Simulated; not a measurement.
# Replacing Ge by Ga in ZrGeSe

```xyz
6
Lattice="3.6861 0.0000 0.0000 0.0000 3.6861 0.0000 0.0000 0.0000 8.2314" Properties=species:S:1:pos:R:3 pbc="T T T"
Ge    0.0000    0.0000    0.0000
Ge    1.8431    1.8431    0.0000
Zr    0.0000    1.8431    2.2060
Zr    1.8431    0.0000    6.0254
Se    0.0000    1.8431    5.0870
Se    1.8431    0.0000    3.1444
```

Method: PBEsol, PAW datasets, plane waves to 420 eV, 9×9×4 Γ-centred mesh, fermi-dirac occupations of width 0.100 eV. Spin: none. Single points at fixed atoms.

Now every Ge is replaced by Ga on the same fractional sites, and the cell goes from 18.64 to 19.13 Å³ an atom (a = 3.718 Å, b = 3.718 Å, c = 8.303 Å, α = 90.00°, β = 90.00°, γ = 90.00°; 7×7×3 Γ-centred mesh, gaussian occupations of width 0.023 eV).

Q: How do gap, charges, pressure and binding respond?

A: The runs give:

| quantity | ZrGeSe | ZrGaSe |
| --- | --- | --- |
| pressure (GPa) | 0.0 | -2.5 |
| formation energy (eV/atom) | -1.138 | -1.007 |

Mean Bader charges in e: Ge -0.54 becomes Ga -0.47; Zr +1.56 → +1.49, Se -1.02 → -1.01. Ga is less electronegative than Ge (Pauling 1.81 against 2.01), and the charges barely move, though the count of outer electrons changes by -1 a site. Neither shows a clear gap on its mesh. At these unrelaxed cells the formation energy of ZrGeSe is the lower, by 0.13 eV an atom.

Origins: ZrGeSe, a database entry at a slightly scaled volume; ZrGaSe, a known structure type with other elements put in, at an estimated volume. An invented cell need not be a known compound.

Caveats: atoms and cells are not relaxed; pressure is positive in compression; a dash marks a value that doesn't apply or isn't given.

Timing: of two timed runs behind this (inputs of 6 atoms), the shorter took 48 s of wall time and the longer 70 s, on one thread (processor not recorded). The program was a development build.
